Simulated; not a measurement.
# TaO2 (P4_2/mnm): equation of state

How stiff is TaO2 in PBE, and what volume does it want? The cell is scaled to several volumes.

Everything below comes from runs of the program. Logs are shortened: lines on timing, memory, paths and dates and some standing lists are left out, and cuts for length are marked.

### 1 The crystal as given

It takes space group P4_2/mnm (No. 136, tetragonal). The conventional cell has a = 5.007 Å, b = 5.007 Å, c = 2.876 Å, α = 90.00°, β = 90.00°, γ = 90.00°. Ta (site symmetry mmm) is surrounded by 6 O at 2.02 to 2.09 Å. Around O (site symmetry m2m) lie 3 Ta at 2.02 to 2.09 Å.

The cell comes from a database or a generator and needn't be the stable form of this composition.

### 2 Single point, PBE, 11.30 Å³/atom (volume scaled by 0.94)

input.yaml

```yaml
crystal:
  lattice:
    - [4.9049306659, 0.0, 0.0]
    - [0.0, 4.9049306659, 0.0]
    - [0.0, 0.0, 2.8173885869]
  atoms:
    - { symbol: Ta, position: [0.5, 0.5, 0.0] }
    - { symbol: Ta, position: [0.0, 0.0, 0.5] }
    - { symbol: O, position: [0.785276, 0.785276, 0.0] }
    - { symbol: O, position: [0.214724, 0.214724, 0.0] }
    - { symbol: O, position: [0.285276, 0.714724, 0.5] }
    - { symbol: O, position: [0.714724, 0.285276, 0.5] }
hamiltonian:
  xc: pbe
  pseudopotentials: { kind: paw }
kpoints:
  mp_grid: { grid: [6, 6, 9] }
scf:
  occupations: { method: fermi_dirac, width: 0.05 }
output:
  forces: true
  stress: true
  eigenvalues: true
  write_density: true
  write_potential: true
  elf: true
  volumetric_format: npy
```

Potentials or basis: built-in PAW.

Launch:

```
> dft run input.yaml --threads 2 --pin off --max-ram 5120MiB --backend cpu --events-out ev --progress --plain --runs-dir out
```

Standard output:

```text
Warning: RAYON_NUM_THREADS=2 ignored (pool sized by the plan → 2); use --threads N
Engine: dft, aarch64-unknown-linux-gnu
Pseudopotentials: kind: paw
Pseudopotential: Ta, paw, valence charge 13, recommended cutoff 420 eV (normal), Ta.paw
Pseudopotential: O, paw, valence charge 6, recommended cutoff 420 eV (normal), O.paw
Functional definition: PBE
  parameter kappa = 0.804
  parameter beta = 0.06672455060314922
  exchange = pbe_x(kappa = kappa, mu = beta*pi^2/3)
  correlation = pbe_c(beta = beta)
Crystal: 6 atoms, lattice volume = 67.782 Å³
Basis set: ecut = 420 eV, 1325 PW (Γ), exchange–correlation on 72×72×40 points (8 copies of the dense FFT grid, shifted against one another)
Bands: 31, of which v1, the nominal top of the filled ones, is band 25 counted from 1 (24 counted from 0)
Symmetry: 16 space group operations
Space group: P42/mnm (ITA 136), of the structure as read, at distance tolerance 4.1e-5 Å
k-points: 50 of 324
Non-local potential: Ta, projectors of the file, l = 0: 3, l = 1: 2, l = 2: 2, l = 3: 1
Non-local potential: O, projectors of the file, l = 0: 2, l = 1: 2, l = 2: 1
PAW form: soft (Blöchl's): semilocal exchange-correlation on the pseudo side does not see the compensation charge
PAW one-centre angular grid: Ta, 590 points (default); XC on 64 Gauss nodes
PAW one-centre angular grid: O, 110 points (default); XC on 64 Gauss nodes
Initial density: superposition of atomic densities (neutral atoms: chi_scale 0, normalization atom), corrected by the library's trained network
Initial wavefunctions: pseudopotential atomic-orbital guess
Functional: x = pbe(κ = 0.804, μ = 0.2195149727645171), c = pbe(β = 0.06672455060314922)
SCF iter   1: F=—  HF=-22139.561000 eV  |F-HF|=—  |Δ(HF+E_count)|=         —  Δρ=7.42e-3  dr2=2.30e-2  ethr=1.77e-3  ⟨swp⟩=6.0  Hψ=6685  notcnv=0  defer=1
preconditioner: auto → LDOS  [metal: Δε(μ)=0.050 eV  Ē_g=11.790 eV  σ=0.050 eV  W_gap=0.23  n_scr=22 (ndim 8)  ℏωp=26.3 eV  f_vac=0.039  D(μ)=2.56/eV (n_scr^D=22)  β→1.0]
SCF iter   2: F=—  HF=-22139.556816 eV  |F-HF|=—  |Δ(HF+E_count)|=   4.18e-3  Δρ=2.62e-3  dr2=2.48e-3  ethr=4.59e-5  ⟨swp⟩=2.1  Hψ=2921  notcnv=0  defer=26
SCF iter   3: F=—  HF=-22139.556612 eV  |F-HF|=—  |Δ(HF+E_count)|=   2.04e-4  Δρ=8.93e-4  dr2=3.82e-4  ethr=4.95e-6  ⟨swp⟩=2.0  Hψ=2382  notcnv=0  defer=26
SCF iter   4: F=—  HF=-22139.556567 eV  |F-HF|=—  |Δ(HF+E_count)|=   4.44e-5  Δρ=1.90e-4  dr2=2.01e-5  ethr=7.63e-7  ⟨swp⟩=2.0  Hψ=2336  notcnv=0  defer=26
SCF iter   5: F=—  HF=-22139.556530 eV  |F-HF|=—  |Δ(HF+E_count)|=   3.72e-5  Δρ=6.49e-5  dr2=1.15e-6  ethr=4.01e-8  ⟨swp⟩=2.0  Hψ=2228  notcnv=0  defer=26
SCF iter   6: F=-22139.556532 eV  HF=-22139.556532 eV  |F-HF|=7.70e-8  |Δ(HF+E_count)|=   1.46e-6  Δρ=1.65e-5  dr2=6.49e-8  ethr=2.00e-10  ⟨swp⟩=12.5  Hψ=12160  notcnv=0
SCF 1 converged in 6 iterations: F = -22139.556532 eV  dr2 = 6.49e-8
SCF converged after 6 iterations
Free energy (F): -22139.556532 eV
Harris-Foulkes:  -22139.556532 eV  (|F-HF|=7.70e-8)
Internal energy: -22139.534949 eV  (E = F + TS)
E sigma→0 (E₀):  -22139.545740 eV
Entropy (-TS):   -0.021583 eV (-3.597 meV/atom)
Fermi energy:    14.559171 eV
--- Per-component energies (eV) ---
  E_band       = -304.444378
  E_kinetic    = 1441.738230
  E_local      = -2777.857309  (includes V_loc(G=0)·N_el)
  E_nonlocal   = 222.115238
  E_hartree    = 983.714483
  E_xc         = -733.202633
  E_vxc        = -786.237603  (∫ρ·V_xc dr)
  E_paw        = -17428.109200  (= ΣΔE_a)
  E_vpaw       = -371.644140  (= ΣTr[D̂ρ^β])
  E_aug_tail   = 0.010292  (compensation charges beyond the density's cutoff)
  E_ewald      = -3847.944050
  E_smearing   = -0.021583  (= −TS)
  E_closure    = 0.000000  (closes the sum)
  Σ components = -22139.556532   (vs F -22139.556532, Δ=0.00e0)
--- Forces (eV/Å), atoms counted from 1 ---
  atom   1  Ta     0.00000000     0.00000000     0.00000000
  atom   2  Ta     0.00000000    -0.00000000     0.00000000
  atom   3  O      0.09658154     0.09658154     0.00000000
  atom   4  O     -0.09658154    -0.09658154     0.00000000
  atom   5  O      0.09658154    -0.09658154     0.00000000
  atom   6  O     -0.09658154     0.09658154     0.00000000
  max |Σ_I F_I| component: 2.78e-17 eV/Å
--- Stress (GPa, compression-positive) ---
       16.293921       0.000000       0.000000
        0.000000      16.293921       0.000000
        0.000000       0.000000      17.206574
  P = ⅓ Tr σ = 16.5981 GPa (165.981 kbar)
--- Band table (eV; the first three rows and the last of 50) ---
  k-point 0: bands = ["-55.0927", "-55.0861", "-21.9701", "-21.9701", "-21.6618", "-21.6618", "-21.2357", "-21.2001", "-7.1074", "-6.1930", "-5.0139", "-5.0139", "4.7487", "5.2022", "5.8617", "8.1118", "8.1118", "8.6612", "8.6612", "9.8849", "10.3076", "10.3076", "10.6071", "11.1078", "12.5825", "12.9967", "14.9540", "16.3581", "16.3581", "17.6080", "18.8989"]
  k-point 1: bands = ["-55.0849", "-55.0787", "-21.9512", "-21.9512", "-21.6417", "-21.6417", "-21.3711", "-21.3392", "-6.9451", "-6.0799", "-5.0942", "-5.0942", "5.0521", "5.4278", "6.0255", "7.5542", "7.5542", "9.1523", "9.1523", "9.2801", "9.9875", "10.1268", "10.1268", "11.0523", "13.1132", "13.4866", "14.9243", "16.0796", "16.0796", "18.1737", "18.7554"]
  k-point 2: bands = ["-55.0649", "-55.0598", "-21.9045", "-21.9045", "-21.7009", "-21.6779", "-21.5886", "-21.5886", "-6.5279", "-5.8075", "-5.3025", "-5.3025", "5.8130", "5.9611", "6.5056", "7.0093", "7.0093", "8.1192", "8.7953", "9.4597", "9.4597", "9.6440", "9.6440", "10.7966", "14.3686", "14.7588", "14.9370", "15.7740", "15.7740", "18.2372", "19.4295"]
  k-point 49: bands = ["-55.0257", "-55.0257", "-22.2729", "-22.2729", "-21.8227", "-21.8227", "-21.4811", "-21.4811", "-5.7649", "-5.7649", "-5.4501", "-5.4501", "6.4213", "6.4213", "6.4265", "6.4265", "7.4006", "7.4006", "7.7639", "7.7639", "9.5417", "9.5417", "10.3989", "10.3989", "15.1891", "15.1891", "15.7130", "15.7130", "18.5719", "18.5719", "20.9308"]
```

Wall time 4.1 s (2 threads of Arm Neoverse V1, shared host); peak memory 0.38 GiB.

Results:

```yaml
Free_energy: -22139.5565 eV
Pressure: 16.6 GPa
Largest_force: 0.137 eV/Å
Band_gap_on_the_k_mesh: none (metal or under the smearing width)
```

Caveat: the pressure holds a Pulay correction of +0.7 GPa for the finite cutoff.

### 3 Single point, PBE, 11.54 Å³/atom (volume scaled by 0.96)

Changes to input.yaml since step 2:

```diff
@@ -2,5 +2,5 @@
   lattice:
-    - [4.9049306659, 0.0, 0.0]
-    - [0.0, 4.9049306659, 0.0]
-    - [0.0, 0.0, 2.8173885869]
+    - [4.9394735693, 0.0, 0.0]
+    - [0.0, 4.9394735693, 0.0]
+    - [0.0, 0.0, 2.8372300053]
   atoms:
```

Potentials or basis: built-in PAW.

Launch:

```
> dft run input.yaml --threads 2 --pin off --max-ram 5120MiB --backend cpu --events-out ev --progress --plain --runs-dir out
```

Run time: 4.3 s. Hardware: 2 threads of Arm Neoverse V1, shared host; peak memory 0.38 GiB.

Results (log left out):

- Free energy: -22139.6759 eV
- Pressure: 10.0 GPa
- Largest force: 0.179 eV/Å
- Band gap on the k mesh: none (metal or under the smearing width)

Caveat: the pressure holds a Pulay correction of +0.7 GPa for the finite cutoff.

### 4 Single point, PBE, 11.78 Å³/atom (volume scaled by 0.98)

Changes to input.yaml since step 3:

```diff
@@ -2,5 +2,5 @@
   lattice:
-    - [4.9394735693, 0.0, 0.0]
-    - [0.0, 4.9394735693, 0.0]
-    - [0.0, 0.0, 2.8372300053]
+    - [4.9735399807, 0.0, 0.0]
+    - [0.0, 4.9735399807, 0.0]
+    - [0.0, 0.0, 2.8567977271]
   atoms:
@@ -23,5 +23 @@
   eigenvalues: true
-  write_density: true
-  write_potential: true
-  elf: true
-  volumetric_format: npy
```

Launch:

```
> dft run input.yaml --threads 2 --pin off --max-ram 5120MiB --backend cpu --events-out ev --progress --plain --runs-dir out
```

Wall time 3 s (2 threads of Arm Neoverse V1, shared host); peak memory 0.37 GiB.

It converged, with:

```yaml
Free_energy: -22139.7387 eV
Pressure: 4.1 GPa
Largest_force: 0.217 eV/Å
Band_gap_on_the_k_mesh: none (metal or under the smearing width)
```

Caveat: the pressure holds a Pulay correction of +0.7 GPa for the finite cutoff.

### 5 Single point, PBE, 12.02 Å³/atom

Changes to input.yaml since step 4:

```diff
@@ -2,5 +2,5 @@
   lattice:
-    - [4.9735399807, 0.0, 0.0]
-    - [0.0, 4.9735399807, 0.0]
-    - [0.0, 0.0, 2.8567977271]
+    - [5.007146, 0.0, 0.0]
+    - [0.0, 5.007146, 0.0]
+    - [0.0, 0.0, 2.876101]
   atoms:
```

Launch:

```
> dft run input.yaml --threads 2 --pin off --max-ram 5120MiB --backend cpu --events-out ev --progress --plain --runs-dir out
```

It took 3.1 s on 2 threads of Arm Neoverse V1, shared host; peak memory 0.38 GiB.

The run converged. Its results:

- Free energy: -22139.7507 eV
- Pressure: -1.3 GPa
- Largest force: 0.252 eV/Å
- Band gap on the k mesh: none (metal or under the smearing width)

Caveat: the pressure holds a Pulay correction of +0.7 GPa for the finite cutoff.

### 6 Single point, PBE, 12.26 Å³/atom (volume scaled by 1.02)

Changes to input.yaml since step 5:

```diff
@@ -2,5 +2,5 @@
   lattice:
-    - [5.007146, 0.0, 0.0]
-    - [0.0, 5.007146, 0.0]
-    - [0.0, 0.0, 2.876101]
+    - [5.0403068737, 0.0, 0.0]
+    - [0.0, 5.0403068737, 0.0]
+    - [0.0, 0.0, 2.8951485816]
   atoms:
@@ -23 +23,5 @@
   eigenvalues: true
+  write_density: true
+  write_potential: true
+  elf: true
+  volumetric_format: npy
```

Potentials or basis: built-in PAW.

Launch:

```
> dft run input.yaml --threads 2 --pin off --max-ram 5120MiB --backend cpu --events-out ev --progress --plain --runs-dir out
```

Run time: 4.3 s. Hardware: 2 threads of Arm Neoverse V1, shared host; peak memory 0.39 GiB.

It converged, with:

```yaml
Free_energy: -22139.7176 eV
Pressure: -6.0 GPa
Largest_force: 0.284 eV/Å
Band_gap_on_the_k_mesh: none (metal or under the smearing width)
```

Caveat: the pressure holds a Pulay correction of +0.7 GPa for the finite cutoff.

### 7 Single point, PBE, 12.50 Å³/atom (volume scaled by 1.04)

Changes to input.yaml since step 6:

```diff
@@ -2,5 +2,5 @@
   lattice:
-    - [5.0403068737, 0.0, 0.0]
-    - [0.0, 5.0403068737, 0.0]
-    - [0.0, 0.0, 2.8951485816]
+    - [5.0730370562, 0.0, 0.0]
+    - [0.0, 5.0730370562, 0.0]
+    - [0.0, 0.0, 2.9139487745]
   atoms:
```

Launch:

```
> dft run input.yaml --threads 2 --pin off --max-ram 5120MiB --backend cpu --events-out ev --progress --plain --runs-dir out
```

Run time: 4.4 s. Hardware: 2 threads of Arm Neoverse V1, shared host; peak memory 0.39 GiB.

It converged, with:

```
Free energy            : -22139.6438 eV
Pressure               : -10.3 GPa
Largest force          : 0.314 eV/Å
Band gap on the k mesh : none (metal or under the smearing width)
```

Caveat: the pressure holds a Pulay correction of +0.7 GPa for the finite cutoff.

### 8 Single point, PBE, 12.74 Å³/atom (volume scaled by 1.06)

Changes to input.yaml since step 7:

```diff
@@ -2,5 +2,5 @@
   lattice:
-    - [5.0730370562, 0.0, 0.0]
-    - [0.0, 5.0730370562, 0.0]
-    - [0.0, 0.0, 2.9139487745]
+    - [5.1053502653, 0.0, 0.0]
+    - [0.0, 5.1053502653, 0.0]
+    - [0.0, 0.0, 2.9325094582]
   atoms:
```

Launch:

```
> dft run input.yaml --threads 2 --pin off --max-ram 5120MiB --backend cpu --events-out ev --progress --plain --runs-dir out
```

Run time: 4.4 s. Hardware: 2 threads of Arm Neoverse V1, shared host; peak memory 0.39 GiB.

The run converged. Its results:

* Free energy: -22139.5335 eV
* Pressure: -14.1 GPa
* Largest force: 0.341 eV/Å
* Band gap on the k mesh: none (metal or under the smearing width)

Caveat: the pressure holds a Pulay correction of +0.7 GPa for the finite cutoff.

### 9 Equation of state, PBE

Potentials or basis: built-in PAW.

This step only gathers the single runs of the series.

What came out:

```
Equilibrium volume                        : 11.96 Å³/atom
Bulk modulus at fixed shape and positions : 257 GPa
Pressure derivative of the bulk modulus   : 4.5
```

Energy against volume, from the lowest point:
```csv
volume (Å³/atom),energy (meV/atom)
11.297,32.36
11.537,12.46
11.778,1.99
12.018,0.00
12.258,5.52
12.499,17.82
12.739,36.20
```

Caveat: the cell was scaled at fixed shape and fractional positions, which overstates the stiffness of a crystal with free parameters, most of all of layers and chains. Spin-orbit coupling is left out, which matters for the levels of Ta.
